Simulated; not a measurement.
Two states of CrCdF6

```
Cd Cr F
1.0
     2.54008    1.46652    4.63705
    -2.54008    1.46652    4.63705
     0.00000   -2.93303    4.63705
Cd Cr F
1 1 6
Direct
  0.50000 0.50000 0.50000
  0.00000 0.00000 0.00000
  0.22000 0.63000 0.92500
  0.92500 0.22000 0.63000
  0.63000 0.92500 0.22000
  0.78000 0.37000 0.07500
  0.07500 0.78000 0.37000
  0.37000 0.07500 0.78000
```

Level: r2SCAN; 500 eV; 4×4×4 Γ-centred mesh; fermi-dirac occupations (width 0.016 eV); the program, fixed geometry.

State A: no moments (no spin polarisation). State B: Cr2 up (collinear spin).

Problem. Which state is lower, and how do they differ?

Solution. State B is lower by 213.9 meV an atom at zero smearing; in free energy at this smearing B lies -212.3 meV an atom from A.

| state | free energy (meV/atom) | largest moment in a small sphere (μB) | net moment (μB/cell) | gap on mesh (eV) | pressure (GPa) | largest force (eV/Å) |
| --- | --- | --- | --- | --- | --- | --- |
| A | 212.3 | 0.00 | 0.00 | metal | 0.5 | 0.29 |
| B | 0.0 | 1.62 | 2.00 | 0.68 | 1.4 | 0.20 |

Origin: a database entry at a rescaled volume. Caveats: the Fermi level lies in a narrow band between gaps, which spin or distortion may split; the k mesh is coarse if the cell is a metal.

Run times: of two timed runs behind this (inputs of 8 atoms), the shorter took 76 s of wall time and the longer 4.3 min, on one thread (processor not recorded). The program was a development build.
